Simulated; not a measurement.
CsH (Pm-3m) from a database of computed structures, relaxed with r2SCAN, was run under altered settings. All numbers are computed, without spin polarisation but where a row says otherwise.

```yaml
crystal:
  lattice:
    - [3.81307, 0.00000, 0.00000]
    - [0.00000, 3.81307, 0.00000]
    - [0.00000, 0.00000, 3.81307]
  atoms:
    - { symbol: Cs, position: [0.00000, 0.00000, 0.00000] }
    - { symbol: H, position: [0.50000, 0.50000, 0.50000] }
```

The base run's other keys:
```yaml
kpoints:
  mp_grid: { grid: [4, 4, 4] }
hamiltonian:
  xc: hse06
scf:
  occupations: { method: fixed }
  n_extra_bands: 4
```

It takes 9 iterations with 1045 plane waves at 420 eV and 10 k points, and leaves a mean stress of +0.21 GPa. The gap over this mesh is 3.621 eV. It ran on 4 threads of Arm Neoverse N1, with other jobs on the host.

Outcomes, with energy and stress as changes against the base:
```
                                 setting    outcome  ΔF (meV/atom)  Δ mean stress (GPa)  gap on the mesh (eV)  iterations  wall time
   PBE hybrid, exx coeff 0.2, unscreened  converged              –                  0.0                 3.978           9      8.9 s
PBE hybrid, exx coeff 0.5, omega 0.1 1/Å  converged              –                 -0.3                 5.260          16       11 s
  PBE hybrid, exx coeff 0.35, unscreened  converged              –                 -0.2                 4.984          12      9.5 s
PBE hybrid, exx coeff 1.5, omega 0.1 1/Å    refused              –                    –                     –           –     0.04 s
```
A dash marks a value that wasn't obtained or can't be compared. Stress is positive in compression. The base took 9.3 s.

- PBE hybrid, exx coeff 0.2, unscreened. That is 20 % exact exchange, at all ranges, against HSE06's 25 % screened at 0.208 1/Å. The mean stress moves by 0.0 GPa and the gap on the mesh by +0.357 eV (to 3.978). Totals of different functionals aren't comparable.
- PBE hybrid, exx coeff 0.5, omega 0.1 1/Å. That is 50 % exact exchange, screened with ω = 0.1 1/Å, against HSE06's 25 % screened at 0.208 1/Å. The mean stress moves by -0.3 GPa and the gap on the mesh by +1.639 eV (to 5.260). Totals of different functionals aren't comparable. The program warns that on this mesh the truncation of the exchange isn't bounded, so part of the change can be an error of the mesh.
- PBE hybrid, exx coeff 0.35, unscreened. That is 35 % exact exchange, at all ranges, against HSE06's 25 % screened at 0.208 1/Å. The mean stress moves by -0.2 GPa and the gap on the mesh by +1.362 eV (to 4.984). Totals of different functionals aren't comparable.
- PBE hybrid, exx coeff 1.5, omega 0.1 1/Å. It is rejected at once. Error: invalid value for `hamiltonian.xc.exx.coeff`: must be finite and in (0, 1]; got 1.5

Spin-orbit coupling is left out.

The stress of a hybrid is loosely converged in these runs.

The meshes of the hybrids are coarse, so their gaps aren't converged to the digits shown.
